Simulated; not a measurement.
## Varying the input for MgCu2S2

All trials start from this input:

```yaml
crystal:
  lattice:
    - [1.9402985351, 1.1202318815, 6.7863209528]
    - [-1.9402985351, 1.1202318815, 6.7863209528]
    - [0.0, -2.2404637631, 6.7863209528]
  atoms:
    - { symbol: Mg, position: [0.37760624, 0.37760624, 0.37760624] }
    - { symbol: Cu, position: [0.60757698, 0.60757698, 0.60757698], spin: 1.0 }
    - { symbol: Cu, position: [0.15669845, 0.15669845, 0.15669845], spin: 1.0 }
    - { symbol: S, position: [0.98675351, 0.98675351, 0.98675351] }
    - { symbol: S, position: [0.49557148, 0.49557148, 0.49557148] }
basis:
  ecutwfc: 420
kpoints:
  mp_grid: { grid: [6, 6, 6] }
hamiltonian:
  xc: pbe
scf:
  occupations: { method: gaussian, width: 0.1 }
  lower_state_search: "off"
output:
  forces: true
  stress: true
  eigenvalues: true
  populations: true
magnetization:
  spin_polarized: true
```

Command:

```bash
dft run input.yaml --threads 1 --pin off --max-ram 1331MiB --backend cpu --events-out ev --progress --plain --runs-dir out
```

The run converges in 19 SCF iterations on 32 irreducible k-points: pressure 0.63 GPa, largest force 0.052 eV/Å, no gap, cell moment 0.00 μB. It warns that the starting moments were lost.

These settings were drawn at random to show what each does; none of the numbers is a converged property of the crystal. Each trial's input is given as a difference from the reference's; energies are extrapolated to zero smearing where there is one, and pressure is positive in compression.

Trial 1 (atom left out):

```diff
 crystal:
   atoms:
-    - { symbol: Cu, position: [0.60757698, 0.60757698, 0.60757698], spin: 1.0 }
-    - { symbol: Cu, position: [0.15669845, 0.15669845, 0.15669845], spin: 1.0 }
-    - { symbol: S, position: [0.98675351, 0.98675351, 0.98675351] }
+    - { symbol: Cu, position: [0.60757698, 0.60757698, 0.60757698] }
+    - { symbol: Cu, position: [0.15669845, 0.15669845, 0.15669845] }
 kpoints:
-  mp_grid: { grid: [6, 6, 6] }
+  mp_grid: { kspacing: 1.2 }
 scf:
-  occupations: { method: gaussian, width: 0.1 }
-  lower_state_search: "off"
+  occupations: { method: cold, width: 0.24 }
 output:
-  populations: true
-magnetization:
-  spin_polarized: true
```

The run converges in 11 SCF iterations on 4 irreducible k-points: pressure -2.54 GPa, largest force 1.430 eV/Å.

Trial 2:

```diff
 crystal:
   atoms:
-    - { symbol: Cu, position: [0.60757698, 0.60757698, 0.60757698], spin: 1.0 }
-    - { symbol: Cu, position: [0.15669845, 0.15669845, 0.15669845], spin: 1.0 }
+    - { symbol: Cu, position: [0.60757698, 0.60757698, 0.60757698] }
+    - { symbol: Cu, position: [0.15669845, 0.15669845, 0.15669845] }
 kpoints:
-  mp_grid: { grid: [6, 6, 6] }
+  mp_grid: { grid: [3, 3, 3] }
 scf:
-  lower_state_search: "off"
 output:
-  populations: true
-magnetization:
-  spin_polarized: true
```

The run converges in 9 SCF iterations on 6 irreducible k-points: energy 50.3 meV per atom above the reference, pressure 1.34 GPa, largest force 0.192 eV/Å, no gap.

Trial 3:

```diff
 crystal:
   atoms:
-    - { symbol: Cu, position: [0.60757698, 0.60757698, 0.60757698], spin: 1.0 }
-    - { symbol: Cu, position: [0.15669845, 0.15669845, 0.15669845], spin: 1.0 }
+    - { symbol: Cu, position: [0.60757698, 0.60757698, 0.60757698] }
+    - { symbol: Cu, position: [0.15669845, 0.15669845, 0.15669845] }
 basis:
-  ecutwfc: 420
+  ecutwfc: "30 Ry"
 kpoints:
-  mp_grid: { grid: [6, 6, 6] }
+  mp_grid: { grid: [3, 3, 3] }
 hamiltonian:
+  dispersion: d3bjatm
 scf:
-  occupations: { method: gaussian, width: 0.1 }
-  lower_state_search: "off"
+  occupations: { method: cold, width: "0.005 Ry" }
+  convergence: { dr2_threshold: "1e-4 eV" }
+  self_checks: high
 output:
-  stress: true
+  stress: false
-  populations: true
-magnetization:
-  spin_polarized: true
```

The run converges in 7 SCF iterations on 6 irreducible k-points: largest force 0.192 eV/Å, no gap. It warns that the cutoff lies under the recommended one, 420 eV for these potentials; that the SCF threshold is loose for the forces; that not every printed level is settled.

Trial 4 (origin moved):

```diff
 crystal:
   atoms:
-    - { symbol: Mg, position: [0.37760624, 0.37760624, 0.37760624] }
-    - { symbol: Cu, position: [0.60757698, 0.60757698, 0.60757698], spin: 1.0 }
-    - { symbol: Cu, position: [0.15669845, 0.15669845, 0.15669845], spin: 1.0 }
-    - { symbol: S, position: [0.98675351, 0.98675351, 0.98675351] }
-    - { symbol: S, position: [0.49557148, 0.49557148, 0.49557148] }
+    - { symbol: Mg, position: [0.56360624, 0.99160624, 0.57760624] }
+    - { symbol: Cu, position: [0.79357698, 1.22157698, 0.80757698] }
+    - { symbol: Cu, position: [0.34269845, 0.77069845, 0.35669845] }
+    - { symbol: S, position: [1.17275351, 1.60075351, 1.18675351] }
+    - { symbol: S, position: [0.68157148, 1.10957148, 0.69557148] }
 basis:
-  ecutwfc: 420
+  ecutwfc: "16 Ha"
 kpoints:
-  mp_grid: { grid: [6, 6, 6] }
+  mp_grid: { grid: [3, 3, 3] }
 scf:
-  lower_state_search: "off"
 output:
-  populations: true
-magnetization:
-  spin_polarized: true
```

The run converges in 9 SCF iterations on 6 irreducible k-points: energy 50.0 meV per atom above the reference, pressure 1.34 GPa, largest force 0.192 eV/Å, no gap.

Wall times: PBE single point (4 runs, 4 to 5 atoms), 1.6 to 46 s each; PBE+D3(BJ)+ATM single point (5 atoms), 3.2 s. They ran on one thread (processor not recorded). This isn't a like-for-like benchmark. The program was a development build.
